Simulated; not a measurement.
A plane-wave DFT run (scalar-relativistic PAW potentials unless the input names others): input and command.

```yaml
crystal:
  lattice:
    - [3.5400134264, 0.0, 0.0]
    - [0.0, 3.5400134264, 0.0]
    - [0.0, 0.0, 3.5400134264]
  atoms:
    - { symbol: Li, position: [0.5, 0.5, 0.5] }
    - { symbol: Pb, position: [0.0, 0.0, 0.0] }
basis:
  ecutwfc: 420
kpoints:
  mp_grid: { grid: [12, 12, 12] }
hamiltonian:
  xc: pbe
scf:
  occupations: { method: gaussian, width: 0.1 }
  max_iter: 75
output:
  forces: true
  eigenvalues: true
  stress: true
magnetization:
  spin_polarized: 2.5
```

```bash
dft run input.yaml --threads 1 --pin off --max-ram 2560MiB --backend cpu --events-out ev --progress --plain --runs-dir out
```

Task: Will this input run?

Result: The program refuses it, because of a value of the wrong type (magnetization.spin_polarized: not typed → 2.5). Without that key it is accepted.

Abridged log:
```
Error: YAML parse error: error: line 23 column 19: invalid boolean (strict mode expects true/false)
  --> <input>:23:19
   |
21 |   stress: true
22 | magnetization:
23 |   spin_polarized: 2.5
   |                   ^ invalid boolean (strict mode expects true/false)
```